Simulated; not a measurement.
Consider a comparison of functionals at one structure of MoSe2, space group P-3m1 (unnamed code's Python interface).

The script, `mose2.py`:
```python
"""Functional comparison for MoSe2 (totals differ with the potentials too)."""

import dft as az
import numpy as np

config = {
    "mesh": (9, 9, 2),
    "smearing_width": 0.1,
}

vectors = np.array([
    [3.32106, 0.0, 0.0],
    [-1.66053, 2.87612, 0.0],
    [0.0, 0.0, 22.89381],
])
xtal = (
    az.Lattice.of(vectors)
    .atom("Mo", (2 / 3, 1 / 3, 0.14804))
    .atom("Mo", (1 / 3, 2 / 3, 0.85196))
    .atom("Se", (1 / 3, 2 / 3, 0.22024))
    .atom("Se", (2 / 3, 1 / 3, 0.92424))
    .atom("Se", (1 / 3, 2 / 3, 0.07576))
    .atom("Se", (2 / 3, 1 / 3, 0.77976))
)

base = (
    xtal.calculation()
    .kpoints(*config["mesh"])
    .basis(41 * az.Ry)
    .occupations(az.OccupationsMethod.FERMI_DIRAC, width=config["smearing_width"])
    .stress()
)

rows = []
for value in ["lda", "blyp", "pbesol"]:
    r = base.functional(value).run(threads=1).report
    rows.append((value, r["free_energy_ev"] / len(r["lattice"]["sites"]), r["n_iterations"], sum(r["stress_gpa"][i][i] for i in range(3)) / 3, r["n_kpoints"]))

print("  functional   F/atom (eV)    iterations       P (GPa)      k-points")
for row in rows:
    print(f"{str(row[0]):>12s}  {row[1]:12.5f}  {row[2]:12d}  {row[3]:12.3f}  {row[4]:12d}")
```

Rank the functionals by the pressure that they give at this structure. What does the order say about their lattices?

From lowest to highest: LDA (-3.1 GPa), PBEsol (-1.7 GPa) and BLYP (4.3 GPa). At a fixed cell a lower pressure usually means a smaller equilibrium volume, so LDA prefers the smallest cell and BLYP the largest.

The output:

```console
$ python mose2.py
  functional   F/atom (eV)    iterations       P (GPa)      k-points
         lda   -5203.81140             9        -3.087            24
        blyp   -5310.41415             9         4.280            24
      pbesol   -5249.33140             8        -1.736            24
```

Reading the output:
- No spin polarisation was allowed.
- The cell holds layers, chains or clusters in vacuum, no bulk phase; its stress is averaged over the vacuum too and scales with the cell's height.
- Pressure is positive in compression.
- Points of the mesh across the vacuum add cost only.
- The structure comes from a database of computed cells and needn't be a stable or known phase.
- Total energies of different functionals can't be compared; pressures, moments and gaps at this one structure can.
- Finished in 49 s on 1 thread of Arm Neoverse V2 (shared host), peak memory 0.75 GiB.

(Lines on the test bed's own set-up are left out of the output.)
